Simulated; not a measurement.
Co under changes of volume

One of the cells (10.640 Å³/atom); the others are scaled copies at fixed shape and fractional positions:

```xyz
2
Lattice="2.4720 0.0000 0.0000 -1.2360 2.1408 0.0000 0.0000 0.0000 4.0211" Properties=species:S:1:pos:R:3 pbc="T T T"
Co    1.2360    0.7136    3.0159
Co    0.0000    1.4272    1.0053
```

```yaml
Program: an electronic-structure code
Functional: r2SCAN
Potentials_or_basis: all-electron LAPW, scalar-relativistic
Cutoff: 315 eV (chosen from the basis error)
Basis_error_allowed: 0.001 eV/atom
k_mesh: 12 × 12 × 7
Occupations: fermi-dirac, width 0.05 eV
Spin: collinear spin, ferromagnetic start
Starting_moments: "[2.0, 2.0] μB"
```

| volume (Å³/atom) | energy over the lowest point (meV/atom) | pressure (GPa) | moment (μB per cell) |
| --- | --- | --- | --- |
| 10.002 | ? | ? | ? |
| 10.215 | 14.04 | 10.3 | 3.48 |
| 10.427 | 3.78 | 5.1 | 3.53 |
| 10.640 | 0.00 | 0.3 | 3.56 |
| 10.853 | 2.51 | -4.2 | 3.58 |
| 11.066 | 10.84 | -8.3 | 3.59 |
| 11.279 | 24.35 | -11.9 | 3.59 |

Task: What does the run at 10.002 Å³/atom give?

Result: Energy over the lowest point 31.50 meV/atom; pressure 16.2 GPa; moment 3.43 μB per cell.

Worked out: A Birch-Murnaghan fit of order 3 (a polynomial in V^(-2/3)) to the other rows has its minimum at 10.66 Å³/atom with B0 = V·E''(V) = 232 GPa (rough, since the energies scatter) at fixed shape and positions, which overstates the stiffness. It gives 31.62 meV/atom at 10.002 Å³/atom, against the run's 31.50, and -dE/dV = 16.1 GPa, against 16.2. A parabola through the other rows of the moment, of slope 0.295 μB per Å³/atom there, extrapolates to 3.42 μB, against the run's 3.43.

Energies are extrapolated to zero smearing.

Cost: 7 timed runs behind this (r2SCAN single point; inputs of 2 atoms) needed 36 to 78 s of wall time each (median 36 s), on 2 threads of Arm Neoverse V1. Launch command: `dft run input.yaml --threads 2 --pin off --max-ram 6144MiB --backend cpu --events-out ev --progress --plain --runs-dir out`. The hosts were shared with other jobs. The program was a development build.
